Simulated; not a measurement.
**Computed properties of LaGaO3 (Pm-3m)**

All numbers come from a PAW code. Calculated for a static, non-magnetic cell.

Structure: a 5-atom cell of LaGaO3 (Pm-3m) from a materials database, at its r2SCAN minimum. Space group Pm-3m (No. 221), cubic; a = 3.878 Å in the conventional setting, 11.67 Å³ an atom. Around La lie 12 O at 2.74 Å; around Ga lie 6 O at 1.94 Å; around O lie 2 Ga at 1.94 Å and 4 La at 2.74 Å.

```
La Ga O
1.0
     3.87815    0.00000    0.00000
     0.00000    3.87815    0.00000
     0.00000    0.00000    3.87815
La Ga O
1 1 3
Cartesian
  1.9391 1.9391 1.9391
  0.0000 0.0000 0.0000
  0.0000 1.9391 0.0000
  0.0000 0.0000 1.9391
  1.9391 0.0000 0.0000
```

Gaps on the r2SCAN cell, each the least over its mesh and the special points:

| level | k mesh | gap (eV) | kind | edges | least direct gap (eV) |
| --- | --- | --- | --- | --- | --- |
| LDA | 6×6×6 | 3.34 | indirect | R → Γ | 3.58 |
| PBE | 6×6×6 | 3.42 | indirect | R → Γ | 3.66 |
| PBE+SOC | 6×6×6 | 3.41 | indirect | R → Γ | 3.61 |
| r2SCAN | 6×6×6 | 3.89 | indirect | R → Γ | 4.13 |
| HSE06 | 4×4×4 | 4.73 | indirect | R → Γ | 4.99 |
| DDH-PBE0 | 4×4×4 | 4.96 | indirect | R → Γ | 5.22 |
| PBE0 | 4×4×4 | 5.47 | indirect | R → Γ | 5.73 |
| Hartree-Fock | 4×4×4 | 12.87 | indirect | R → Γ | 13.13 |

PBE: smearing of 0.02 eV; the others have fixed occupations.
Wave cutoffs: 420 eV, 500 eV (r2SCAN).

With HSE06 the valence top lies at R and the conduction bottom at Γ, 4.73 eV higher; the smallest vertical gap, at Γ, is 4.99 eV. Spin-orbit coupling changes the PBE gap by -0.010 eV, to 3.41 eV; at Γ the threefold valence level splits into a fourfold and a twofold level 0.14 eV apart, the fourfold one on top.

r2SCAN covers 36 % of the step from PBE to HSE06. Spin-orbit coupling moves PBE's least or direct gap by up to 0.048 eV, so it can be left out where a tenth of an eV counts. Among these functionals the gap stays indirect.

On the PBEsol cell (a = 3.865 Å), with PBEsol: All optical modes at Γ are real, from 66 to 655 cm⁻¹ without the longitudinal term; this says nothing of other wave vectors. With the long-range field the highest mode reaches 714 cm⁻¹. The electronic dielectric tensor ε∞ is 5.27 in all directions. With the ions relaxed, ε⁰ is 146 in all directions. Born charges, averaged over directions: La +4.48, Ga +3.22, O -2.57 e.

Only the levels marked +SOC include spin-orbit coupling.

The meshes of the hybrids are coarse, so their gaps aren't converged to the digits shown.

Time and hardware: 13 timed runs behind this needed 1.1 to 40 s of wall time each (median 5.8 s), on 4 threads of Arm Neoverse V1. For example: LDA single point (5 atoms), 1.1 s; PBE relaxation (5 atoms), 1.9 s; r2SCAN single point (5 atoms), 2.1 s; r2SCAN relaxation (5 atoms), 5.8 s; PBE0 single point (5 atoms), 27 s; PBEsol phonon run, 40 s. Launch command: `dft run input.yaml --threads 4 --pin off --max-ram 5529MiB --backend cpu --events-out ev --progress --plain --runs-dir out`. Each time covers all that its run computed. The hosts were shared, so the times are rough. The program was a development build.
